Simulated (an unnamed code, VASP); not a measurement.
# Al32O49 (start site: O_i (8-fold void)): VASP beside the unnamed code, part 2 of 3

One calculation is typed for both programs; each brings its own data sets. How far apart do they land? Of the first pair: The structure shown is the start of the unnamed-code relaxation below; VASP solves that cell, so the two are compared at the walk's first step.

VASP 6.6.1 and the unnamed code.

So far: Starting point; the unnamed code: relaxation, PBEsol.

## (3) VASP: single point, PBEsol, start cell, pair 1

Level of this step: PBEsol, spin-polarised from a ferromagnetic start; plane waves and PAW (Al, O) (VASP).

The same cell, functional and mesh now go to VASP, with its own data sets.

Lines of VASP's logs that name or quote its potential files are left out.

INCAR reads:

```
SYSTEM = Al32O49
PREC = Accurate
ENCUT = 520
EDIFF = 1E-06
NELM = 200
ISMEAR = 0
SIGMA = 0.01
LREAL = Auto
ALGO = Normal
GGA = PS
NELECT = 391
NBANDS = 256
ISPIN = 2
MAGMOM = -0 0 -0 0 -0 -0 -0 0 0 -0 -0 -0 -0 0 0 0 0 0 0 -0 -0 -0 -0 0 0 -0 -0 -0 0 -0 0 -0 0 -0 0 0 0 0.02 0 -0 0 0 -0 0 -0 -0 0 0.12 0 0 -0 0.01 0 0 -0 0 0 0 0.01 -0 0 -0 0 0 -0 0 0.12 -0 0 0 -0 0 0 0 0.01 0 -0 0 0 0 0.55
LORBIT = 11
LWAVE = .FALSE.
LCHARG = .FALSE.
ISIF = 2
ISYM = 0
NUPDOWN = 1
LASPH = .TRUE.
GGA_COMPAT = .FALSE.
NCORE = 2
```

POSCAR reads:

```
Al32O49
1.0
    4.7733053271      2.7558691155      8.6752450701
   -4.7733053271      2.7558691155      8.6752450701
    0.0000000000     -5.5117382311      8.6752450701
Al O
32 49
Direct
    0.3270900984      0.3176951411      0.3258283780
    0.4260650491      0.4288145066      0.4201306499
    0.0791803594      0.0701817731      0.0754742824
    0.1737266230      0.1780747630      0.1717404809
    0.3206564649      0.3250485996      0.8293990849
    0.4260494536      0.4299955661      0.9201531021
    0.0748600148      0.0774073063      0.5752226747
    0.1779446486      0.1701104546      0.6800492244
    0.3211175339      0.8228889137      0.3301967475
    0.4305064745      0.9242708241      0.4210295951
    0.0711567275      0.5790747914      0.0754647524
    0.1803072282      0.6715268003      0.1734957378
    0.3222598571      0.8271179868      0.8273661975
    0.4318980280      0.9261259976      0.9225190415
    0.0740805520      0.5709781601      0.5714118215
    0.1766864542      0.6700322259      0.6800674675
    0.8189476678      0.3255681669      0.3229703166
    0.9211653602      0.4315882559      0.4256880159
    0.5747129082      0.0715299280      0.0704621041
    0.6700149342      0.1770246813      0.1800993216
    0.8298967668      0.3209203168      0.8207652593
    0.9236745676      0.4222635251      0.9319534067
    0.5795787699      0.0732499612      0.5732208979
    0.6720961157      0.1748985058      0.6757019587
    0.8193658186      0.8295005149      0.3245191860
    0.9276536789      0.9217477084      0.4311217380
    0.5678979000      0.5775832222      0.0745968023
    0.6771550395      0.6704862852      0.1762645584
    0.8275157818      0.8179900974      0.8265230751
    0.9308693765      0.9246152197      0.9209411768
    0.5789247066      0.5713102765      0.5697191945
    0.6719923537      0.6759520837      0.6748173242
    0.2184404330      0.0245821028      0.3778710478
    0.4722429801      0.1192123474      0.2823141094
    0.0228796476      0.3750385574      0.2223575286
    0.3695027972      0.2252960154      0.0314286837
    0.1244101022      0.2779603048      0.4772358678
    0.2753171955      0.4735295316      0.1300744951
    0.2264682480      0.0301935629      0.8727120477
    0.4780584496      0.1232713820      0.7739025571
    0.0294785154      0.3687251986      0.7251897949
    0.3741531799      0.2216865032      0.5334097987
    0.1205156013      0.2790784730      0.9773936538
    0.2801959551      0.4719894687      0.6192575619
    0.2207667297      0.5237280743      0.3809442955
    0.4747777763      0.6192139589      0.2816104413
    0.0264997628      0.8805155277      0.2221100450
    0.3723839873      0.7176996307      0.0325296247
    0.1262014350      0.7751768907      0.4773431863
    0.2800356058      0.9708967123      0.1290421844
    0.2197471962      0.5341733427      0.8719643654
    0.4770910515      0.6218819150      0.7796314842
    0.0301974527      0.8790612320      0.7205839176
    0.3811728871      0.7212089603      0.5250193252
    0.1231573218      0.7836864068      0.9678372595
    0.2731569269      0.9728557250      0.6241466196
    0.7176802603      0.0286371812      0.3805217337
    0.9697389705      0.1231926628      0.2842338420
    0.5285915045      0.3694772330      0.2269730246
    0.8735158780      0.2221879643      0.0334171129
    0.6294750835      0.2743886426      0.4746174469
    0.7732573699      0.4697574048      0.1289936129
    0.7268146051      0.0276852238      0.8754450182
    0.9692750726      0.1246253543      0.7755173092
    0.5242473079      0.3795322828      0.7186237980
    0.8774746326      0.2205357223      0.5229418933
    0.6249262091      0.2770316400      0.9774351673
    0.7838932918      0.4700836992      0.6243659109
    0.7261829824      0.5291769383      0.3748992691
    0.9680558198      0.6226834024      0.2836397571
    0.5306801960      0.8692805765      0.2217354316
    0.8753344679      0.7171773948      0.0276689952
    0.6223213475      0.7771499096      0.4782149487
    0.7741987308      0.9772821151      0.1265056395
    0.7242086503      0.5297884453      0.8767627678
    0.9755946257      0.6283143060      0.7725568434
    0.5221475704      0.8789596500      0.7217911935
    0.8740783340      0.7176837711      0.5281138005
    0.6260027709      0.7766876634      0.9674616288
    0.7735842455      0.9713702523      0.6308868569
    0.4921991305      0.4996145371      0.0048299926
```

KPOINTS reads:

```
Points of the shifted mesh
1
Reciprocal
 0.2500000000  0.2500000000  0.2500000000 1
```

Potentials, in the order of the species: Al and O (PBE family, release 64).

Run with:

```console
mpirun -np 8 vasp_std
```

Numbers of over 12 decimals in the logs are rounded to 6 here.

The log of the run:

```text
[banner, memory and clock lines left out]
running    8 mpi-ranks, on    1 nodes
[...]
|                                                                             |
|               ----> ADVICE to this user running VASP <----                  |
|                                                                             |
|     You enforced a specific xc type in the INCAR file but a different       |
|     [... a line on the potential file left out ...]
|     I HOPE YOU KNOW WHAT YOU ARE DOING!                                     |
|                                                                             |

 LDA part: xc-table for (Slater+PW92), standard interpolation
 POSCAR, INCAR and KPOINTS ok, starting setup
[...]
entering main loop
       N       E                     dE             d eps       ncg     rms          rms(c)
DAV:   1     0.205282835544E+04    0.20528E+04   -0.20811E+05  1040   0.146E+03
DAV:   2    -0.532271586866E+03   -0.25851E+04   -0.25213E+04  1208   0.319E+02
DAV:   3    -0.674995707614E+03   -0.14272E+03   -0.14201E+03  1256   0.777E+01
DAV:   4    -0.676586364408E+03   -0.15907E+01   -0.15870E+01  1224   0.895E+00
DAV:   5    -0.676611930224E+03   -0.25566E-01   -0.25544E-01  1232   0.107E+00BRMIX: very serious problems
 the old and the new charge density differ
 old charge density:   390.00000 new  391.00000
    0.478E+01
DAV:   6    -0.615770550513E+03    0.60841E+02   -0.24043E+02  1176   0.299E+01    0.175E+01
DAV:   7    -0.615365773501E+03    0.40478E+00   -0.75446E+00  1232   0.575E+00    0.942E+00
DAV:   8    -0.615031559996E+03    0.33421E+00   -0.77612E-01  1216   0.231E+00    0.322E+00
DAV:   9    -0.615007623731E+03    0.23936E-01   -0.17730E-01  1232   0.121E+00    0.118E+00
[...]
DAV:  23    -0.615022258652E+03   -0.46099E-05   -0.69024E-05  1232   0.130E-02    0.962E-03
DAV:  24    -0.615022259379E+03   -0.72662E-06   -0.26342E-05  1000   0.652E-03    0.417E-03
DAV:  25    -0.615022259664E+03   -0.28505E-06   -0.69333E-06   824   0.373E-03
   1 F= -.61502226E+03 E0= -.61502226E+03  d E =-.375700E-58  mag=     1.0000
```

OUTCAR, selected parts (step 3):

```text
  FREE ENERGIE OF THE ION-ELECTRON SYSTEM (eV)
  ---------------------------------------------------
  free  energy   TOTEN  =      -615.0222596638 eV

  energy  without entropy=     -615.0222596638  energy(sigma->0) =     -615.02225966

 magnetization (x)
# of ion       s       p       d       tot
------------------------------------------
    1        0.000   0.000   0.000   0.000
    2        0.000   0.000   0.000   0.001
    3       -0.000  -0.000   0.000  -0.000
    4        0.000   0.000   0.000   0.000
    5       -0.000  -0.000   0.000  -0.000
    6       -0.001  -0.002   0.000  -0.004
    7       -0.000  -0.000   0.000  -0.000
    8       -0.000  -0.000   0.000  -0.000
    9       -0.000  -0.000   0.000  -0.000
   10       -0.000   0.000   0.000  -0.000
   11       -0.001  -0.000   0.000  -0.001
   12       -0.000  -0.000   0.000  -0.000
   13        0.000  -0.000   0.000  -0.000
[...]
--------------------------------------------------
tot          0.029   0.824   0.000   0.853
```

The cell is charged against a uniform background.

The run ends at a pressure of 8.06 GPa, with forces up to 6.7 eV/Å.

## (4) Side by side

Known differences besides the potentials themselves: VASP starts from the moments at which the unnamed code ended; fixed occupations in the unnamed code, narrow Gaussian smearing in VASP; the cutoff is 420 eV in the unnamed code and 520 eV in VASP (PREC = Accurate, projectors in real space); the unnamed code makes its cores anew for this functional, VASP keeps those of its PBE data sets. Total energies have different zeros and are not compared.

Forces on 7 of the 81 atoms, those with the largest forces and the largest differences (eV/Å; atoms numbered as in POSCAR):

```tsv
atom	unnamed code x, y, z	VASP x, y, z
Al6	0.197, -0.644, 3.487	0.195, -0.662, 3.462
O38	-3.583, -3.837, -4.045	-3.578, -3.847, -4.069
O48	-4.766, 1.058, 2.447	-4.782, 1.070, 2.463
O52	-2.905, 5.074, -3.284	-2.921, 5.080, -3.288
O59	1.570, -3.910, 2.957	1.571, -3.910, 2.968
O67	3.386, 0.288, -2.383	3.391, 0.289, -2.393
O75	2.446, 3.243, 1.777	2.448, 3.257, 1.778
```

The forces differ by 7.3 meV/Å r.m.s., which is 0.7 % of the r.m.s. force of 1.102 eV/Å (both taken over all components). Moments aren't recorded for both runs of this pair, so they may hold unlike magnetic states. The cell carries a charge of -1 e against a uniform background, so its pressure also hangs on how the neutralising background is counted, and in a defect's cell a gap may be the spacing between its levels.

## (5) the unnamed code: relaxation, PBEsol

This run makes the geometry at which the two programs are then compared.

The structure compared here is the end of the unnamed-code relaxation.

This is the run of step 2 again, met here at its other cell.

## (6) VASP: single point, PBEsol, relaxed atoms in a fixed cell, pair 2

The same cell, functional and mesh now go to VASP, with its own data sets.

INCAR is that of step 3.

POSCAR reads:

```
Al32O49
1.0
    4.7733053200      2.7558691200      8.6752450800
   -4.7733053200      2.7558691200      8.6752450800
    0.0000000000     -5.5117382400      8.6752450800
Al O
32 49
Direct
    0.3245204471      0.3236551473      0.3255417325
    0.4288378527      0.4224966702      0.4301744974
    0.0743862139      0.0731571577      0.0748059839
    0.1758042126      0.1766487704      0.1768712780
    0.3268178197      0.3253360174      0.8268864269
    0.4262307234      0.4356609345      0.9316548800
    0.0740876158      0.0746817631      0.5746462426
    0.1769414208      0.1753892096      0.6758867270
    0.3237669879      0.8228912307      0.3231468895
    0.4257171608      0.9260351271      0.4252943798
    0.0681422067      0.5720265254      0.0767657172
    0.1702713935      0.6743297153      0.1786250467
    0.3209918814      0.8274492423      0.8230409947
    0.4255170542      0.9264031971      0.9274909882
    0.0758161777      0.5728115581      0.5738460201
    0.1768389351      0.6762630716      0.6764268004
    0.8226345894      0.3226010259      0.3252173654
    0.9242596751      0.4258890581      0.4274015799
    0.5742404123      0.0725249744      0.0740660572
    0.6790946799      0.1712181821      0.1787216012
    0.8292334813      0.3245324871      0.8225709785
    0.9308421242      0.4268972265      0.9246876939
    0.5740646440      0.0729507155      0.5763095327
    0.6759902860      0.1759896139      0.6786598115
    0.8227595314      0.8235624626      0.3256521123
    0.9256808453      0.9240588038      0.4270593998
    0.5731538998      0.5626892595      0.0707959005
    0.6727322321      0.6735042988      0.1748638724
    0.8236594630      0.8221774390      0.8248206751
    0.9253468887      0.9257178787      0.9267227963
    0.5711955476      0.5759533488      0.5719210581
    0.6755492508      0.6757946373      0.6752237313
    0.2211115240      0.0291133827      0.3752373098
    0.4725443077      0.1253296326      0.2771748411
    0.0207680586      0.3735905123      0.2249604264
    0.3751874026      0.2227097593      0.0299993039
    0.1232747781      0.2780275019      0.4742588928
    0.2483163647      0.4656789014      0.1447509570
    0.2203466973      0.0309744436      0.8742685410
    0.4722817628      0.1241528713      0.7813107107
    0.0354784069      0.3718131358      0.7198160887
    0.3736654951      0.2183613138      0.5346010206
    0.1267582337      0.2780875911      0.9730021655
    0.2803033601      0.4713046311      0.6260213570
    0.2242973402      0.5262144320      0.3743584913
    0.4711875053      0.6235080408      0.2773135197
    0.0263797752      0.8750188097      0.2227099048
    0.3585703823      0.7388614497      0.0332921540
    0.1250670116      0.7774517488      0.4711182856
    0.2767975071      0.9742572942      0.1257779203
    0.2215265327      0.5287662446      0.8762867422
    0.4618449518      0.6447815940      0.7537455185
    0.0285759596      0.8754228219      0.7220810641
    0.3737304083      0.7238495155      0.5223063199
    0.1232628208      0.7770609544      0.9730469167
    0.2770738313      0.9746031177      0.6231027231
    0.7229138475      0.0236415460      0.3787779869
    0.9709956365      0.1233383580      0.2795652698
    0.5404833831      0.3519806671      0.2499050068
    0.8765474872      0.2218338928      0.0282554689
    0.6260855106      0.2748025652      0.4801958762
    0.7781472936      0.4703510546      0.1250503299
    0.7229257509      0.0245505569      0.8759360590
    0.9734747896      0.1237237312      0.7788302322
    0.5283183845      0.3753638734      0.7245637268
    0.8748257779      0.2212262620      0.5305763603
    0.6413053036      0.2601159623      0.9677342778
    0.7760553296      0.4725193012      0.6265382522
    0.7191836460      0.5275756127      0.3756572171
    0.9635310552      0.6274551381      0.2818758726
    0.5274068153      0.8746983352      0.2205684649
    0.8726755130      0.7209324254      0.0285433456
    0.6258593452      0.7805427688      0.4673765614
    0.7793739869      0.9679828920      0.1272889839
    0.7486539496      0.5329128405      0.8578314332
    0.9783016294      0.6251732788      0.7767060958
    0.5273357743      0.8738650852      0.7241722714
    0.8768347892      0.7205390558      0.5273600839
    0.6243407738      0.7761678577      0.9718116566
    0.7786732403      0.9695997373      0.6264484964
    0.4976530837      0.4974095148      0.0050665769
```

KPOINTS is that of step 3.

Run with:

```console
mpirun -np 8 vasp_std
```

The log of the run:

```text
[banner, memory and clock lines left out]
running    8 mpi-ranks, on    1 nodes
[...]
[... a notice as in an earlier step ...]

 LDA part: xc-table for (Slater+PW92), standard interpolation
 POSCAR, INCAR and KPOINTS ok, starting setup
[...]
entering main loop
       N       E                     dE             d eps       ncg     rms          rms(c)
DAV:   1     0.204154415303E+04    0.20415E+04   -0.20810E+05  1040   0.146E+03
DAV:   2    -0.542070888811E+03   -0.25836E+04   -0.25231E+04  1216   0.319E+02
DAV:   3    -0.679398264872E+03   -0.13733E+03   -0.13666E+03  1256   0.764E+01
DAV:   4    -0.680869339192E+03   -0.14711E+01   -0.14677E+01  1224   0.866E+00
DAV:   5    -0.680892650468E+03   -0.23311E-01   -0.23292E-01  1224   0.104E+00BRMIX: very serious problems
 the old and the new charge density differ
 old charge density:   390.00000 new  391.00000
    0.475E+01
DAV:   6    -0.621518464797E+03    0.59374E+02   -0.23798E+02  1168   0.295E+01    0.172E+01
DAV:   7    -0.621070714627E+03    0.44775E+00   -0.55965E+00  1216   0.470E+00    0.933E+00
DAV:   8    -0.620769462696E+03    0.30125E+00   -0.59189E-01  1200   0.231E+00    0.282E+00
DAV:   9    -0.620770727937E+03   -0.12652E-02   -0.13453E-01  1216   0.992E-01    0.109E+00
[...]
DAV:  14    -0.620787398813E+03   -0.82689E-05   -0.11638E-04  1232   0.258E-02    0.163E-02
DAV:  15    -0.620787398884E+03   -0.71657E-07   -0.13810E-05  1200   0.871E-03    0.944E-03
DAV:  16    -0.620787399093E+03   -0.20921E-06   -0.31521E-06  1016   0.408E-03
   1 F= -.62078740E+03 E0= -.62078740E+03  d E =-.270243E-16  mag=     1.0000
```

OUTCAR, selected parts (step 6):

```text
  FREE ENERGIE OF THE ION-ELECTRON SYSTEM (eV)
  ---------------------------------------------------
  free  energy   TOTEN  =      -620.7873990934 eV

  energy  without entropy=     -620.7873990934  energy(sigma->0) =     -620.78739909

 magnetization (x)
# of ion       s       p       d       tot
------------------------------------------
    1       -0.000  -0.000   0.000  -0.000
    2        0.000   0.000   0.000   0.000
    3       -0.000  -0.000   0.000  -0.000
    4        0.000   0.000   0.000   0.000
    5       -0.000  -0.000   0.000  -0.000
    6       -0.002  -0.003   0.000  -0.005
    7       -0.000   0.000   0.000  -0.000
    8       -0.000   0.000   0.000  -0.000
    9       -0.000   0.000   0.000  -0.000
   10       -0.000  -0.000   0.000  -0.000
   11       -0.000  -0.000   0.000  -0.000
   12       -0.000  -0.000   0.000  -0.001
   13       -0.000  -0.000   0.000  -0.000
[...]
--------------------------------------------------
tot          0.016   0.854   0.000   0.871
```

The run ends at a pressure of 5.91 GPa, with forces up to 0.033 eV/Å.

## (7) Differences

What differs besides the data sets and the points named for the pairs above, as far as they apply: site moments are counted in spheres of each program's own size. Total energies have different zeros and are not compared.

Compared:

```tsv
quantity	unnamed code	VASP	difference
total moment, fixed by the input (μB)	1.00	1.00	0.00
moment on O81 (μB)	0.55	0.56	0.00
moment on O67 (μB)	0.12	0.12	0.00
moment on O48 (μB)	0.12	0.12	0.00
```

The largest component of a force difference here is 31 meV/Å. The cell carries a charge of -1 e against a uniform background, so its pressure also hangs on how the neutralising background is counted, and in a defect's cell a gap may be the spacing between its levels.

## (8) the unnamed code: relaxation, PBEsol

The two programs are compared at the cell with which this relaxation starts, whose forces are those of its first step.

The structure compared here is the start of the unnamed-code relaxation; VASP solves that cell, so the two are compared at the walk's first step.

input.yaml reads:

```yaml
crystal:
  lattice:
    - [2.38665266, 1.37793456, 4.33762254]
    - [-2.38665266, 1.37793456, 4.33762254]
    - [0.0, -2.75586912, 4.33762254]
  atoms:
    - { symbol: Al, position: [0.647953, 0.647953, 0.647953] }
    - { symbol: Al, position: [0.852047, 0.852047, 0.852047] }
    - { symbol: Al, position: [0.147953, 0.147953, 0.147953] }
    - { symbol: Al, position: [0.352047, 0.352047, 0.352047] }
    - { symbol: O, position: [0.444168, 0.055832, 0.75] }
    - { symbol: O, position: [0.944168, 0.25, 0.555832] }
    - { symbol: O, position: [0.055832, 0.75, 0.444168] }
    - { symbol: O, position: [0.75, 0.444168, 0.055832] }
    - { symbol: O, position: [0.25, 0.555832, 0.944168] }
    - { symbol: O, position: [0.555832, 0.944168, 0.25] }
  supercell: [2, 2, 2]
  defects:
    - { interstitial: { symbol: O, position: [0.494839, 0.495925, 0.009237] } }
total_charge: -2
basis:
  ecutwfc: 420
  xc_grid: 2
hamiltonian:
  xc: pbesol
  pseudopotentials: { kind: paw, paw: { folder: soft_1 }, xc_functional: pbe }
kpoints:
  mp_grid: { grid: [1, 1, 1], shift: [0.25, 0.25, 0.25] }
magnetization:
  spin_polarized: true
  initial_magnetization: 2
  spin_locking: { lock_magnetization: hard }
scf:
  occupations: { method: fixed }
  max_iter: 60
output:
  forces: true
  charged_corrections:
    epsilon: [3.29, 3.29, 3.26]
    static_epsilon: [9.66, 9.66, 11.75]
    defect_position: [0.494761, 0.495964, 0.009276]
relax:
  f_tol: 0.02
  max_steps: 60
  random_displacement: { amplitude: 0.05, seed: 7955 }
checkpoint:
  write: "../qm2_M2.relax.run"
  compress: false
  write_wavefunctions: true
  write_every: 100000
```

Run with:

```console
dft run input.yaml --threads 8 --pin off --max-ram 18841MiB --backend cpu --events-out ev --progress --plain --runs-dir out
```

The log of the run:

```text
[...]
Crystal: 81 atoms, lattice volume = 684.717 Å³
Basis set: ecut = 420 eV, 13355 PW (Γ), exchange–correlation on 144×144×144 points (8 copies of the dense FFT grid, shifted against one another)
Bands: 278, of which v1, the nominal top of the filled ones, is band 196 counted from 1 (195 counted from 0)
Symmetry: 1 space group operations
k-points: 1
[...]
Starting moments: Σ|m| = 2 μB on 81 of 81 sites
[...]
- { symbol: O, position: [0.217728, 0.035975, 0.872909] }
    - { symbol: O, position: [0.471077, 0.127196, 0.779095] }
[...]
- { symbol: Al, position: [0.823258, 0.822917, 0.823680] }
    - { symbol: Al, position: [0.925778, 0.924408, 0.927144] }
    - { symbol: Al, position: [0.571922, 0.574263, 0.574035] }
    - { symbol: Al, position: [0.676802, 0.679683, 0.672390] }
[...]
- { symbol: O, position: [0.876911, 0.723236, 0.524646] }
    - { symbol: O, position: [0.623097, 0.778586, 0.971678] }
    - { symbol: O, position: [0.777457, 0.971305, 0.624579] }
    - { symbol: O, position: [0.502617, 0.496791, 0.00176406] }
```

Elapsed: 2.1 min, on 8 threads of Arm Neoverse V1, shared host; peak memory 2.4 GiB.

[end of part 2 of 3]

[Lines on the potential files, build, host, timing and source positions are cut from VASP's logs without a mark.]

[Logs are printed without paths, hosts, clocks, repeated set-up lines and the standing remarks that a program may print on its own settings, such as how far it seeks lower states.]

[Hosts, paths, dates, database ids (printed as entryN), source tags and the programs' standing remarks are cut or masked in the printed files.]

[VASP runs that did not converge can be left out without a line of their own.]
